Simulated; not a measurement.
**Fitting the PBEsol energy curve of EuTiO3**

```
Eu Ti O
1.0
     3.90500    0.00000    0.00000
     0.00000    3.90500    0.00000
     0.00000    0.00000    3.90500
Eu Ti O
1 1 3
Direct
  0.00000 0.00000 0.00000
  0.50000 0.50000 0.50000
  0.50000 0.00000 0.50000
  0.00000 0.50000 0.50000
  0.50000 0.50000 0.00000
```

The cell was scaled at fixed shape and fractions and run with an electronic-structure code, all-electron LAPW, scalar-relativistic; PBEsol, k mesh 7 × 7 × 7 on the cell of 5 atoms, fermi-dirac occupations of 0.05 eV, collinear spin, ferromagnetic start, no spin-orbit coupling. Energies are those that the program minimises, any entropy of the smearing included. For a metal such a mesh isn't converged to the digits shown. The magnetic state is the one that the start led to, which needn't be the lowest. Plain semilocal runs treat an open f shell poorly.

```csv
V (Å³/atom),energy over the lowest row (meV/atom)
11.1949,12.13
11.4331,2.80
11.6713,0.00
11.9095,3.04
12.1477,11.32
12.3859,?
12.6241,41.46
```

Task: Fit the third-order Birch-Murnaghan form, give V0, B0 and B′, and predict the energy left open.

Result: With y = (V0/V)^(2/3), E = E0 + (9 V0 B0/16) [(y - 1)³ B′ + (y - 1)² (6 - 4y)]. Least squares through the rows shown give V0 = 11.6620 Å³/atom, E0 = -0.01 meV, B0 = 193.1 GPa (1 eV/Å³ = 160.218 GPa) and B′ = 4.40, with a largest miss of 0.01 meV. At V = 12.3859 the form with these constants gives 24.29 meV; the run gave 24.29 meV an atom.

Time and hardware: the PBEsol equation of state behind this (5 atoms in its input) took 3 min on 4 threads of Arm Neoverse V2. The host was shared, so the time is rough. The program was a development build.
